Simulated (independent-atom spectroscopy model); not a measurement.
**KCuO₂: neutron scattering length density**

Material: KCuO₂, density 3.213 g/cm³ (from a cell in the Crystallography Open Database). Computed from tabulated neutron scattering lengths and cross sections; absorption goes as the wavelength, and magnetic scattering is left out.

Wavelength 1.54 Å.

- Scattering length density: 3.31 × 10⁻⁶ Å⁻²
- Critical q: 0.0129 Å⁻¹
- Absorption coefficient: 0.0724 cm⁻¹
- Incoherent coefficient: 0.0118 cm⁻¹
- N × coherent cross section (no crystal structure): 0.253 cm⁻¹
- 1/e length, absorption and incoherent: 119 mm
- X-ray scattering length density at Cu Kα (rₑNΣf₁, Henke): 25.3 × 10⁻⁶ Å⁻²
